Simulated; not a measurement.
All cells below were computed with PBE (plane-wave PAW, no spin polarisation, atoms fixed as given).

**Question.** Rank them by the largest force on an atom, smallest first.
A.
Mg3Au (420 eV, 8×8×4 mesh on the cell that ran, as a rule the primitive one, fermi-dirac 0.1147 eV)
Space group P6_3/mmc (No. 194). a = 4.649 Å, b = 4.649 Å, c = 8.477 Å, α = 90.00°, β = 90.00°, γ = 120.00°
```
atom  site  symmetry       x       y       z
  Mg    4f       3m.  0.3333  0.6667  0.5830
  Au    2b      -6m2  0.0000  0.0000  0.2500
  Mg    2c      -6m2  0.3333  0.6667  0.2500
```
B.
ThSO (420 eV, 6×6×4 mesh on the cell that ran, as a rule the primitive one, gaussian 0.1116 eV)
Space group P4/nmm:1 (No. 129). a = 4.007 Å, b = 4.007 Å, c = 6.821 Å, α = 90.00°, β = 90.00°, γ = 90.00°
```
atom  site  symmetry       x       y       z
  Th    2c       4mm  0.0000  0.5000  0.2000
   O    2a      -4m2  0.0000  0.0000  0.0000
   S    2c       4mm  0.0000  0.5000  0.6470
```
C.
CsAu (420 eV, 6×6×6 mesh on the cell that ran, as a rule the primitive one, fermi-dirac 0.1 eV)
```cif
data_structure
_symmetry_space_group_name_H-M 'Pm-3m'
_symmetry_Int_Tables_number 221
_cell_length_a 4.2561
_cell_length_b 4.2561
_cell_length_c 4.2561
_cell_angle_alpha 90.000
_cell_angle_beta 90.000
_cell_angle_gamma 90.000
_cell_volume 77.10
loop_
_atom_site_label
_atom_site_type_symbol
_atom_site_symmetry_multiplicity
_atom_site_Wyckoff_symbol
_atom_site_fract_x
_atom_site_fract_y
_atom_site_fract_z
_atom_site_occupancy
Au1 Au 1 a 0.00000 0.00000 0.00000 1
Cs1 Cs 1 b 0.50000 0.50000 0.50000 1
```

**Answer.** C (0.00 eV/Å), A (0.24 eV/Å), B (0.46 eV/Å).

Origins: ThSO, a database entry at a rescaled volume; Mg3Au, a database entry at a rescaled volume; CsAu, a database entry at a rescaled volume.

Cost: 3 timed runs behind this (inputs of 2 to 8 atoms) took 16 s to 2.3 min of wall time each, on one thread (processor not recorded). Launch command: `dft run input.yaml --threads 1 --pin off --max-ram 2560MiB --backend cpu --events-out ev --progress --plain --runs-dir out`. The program was a development build.
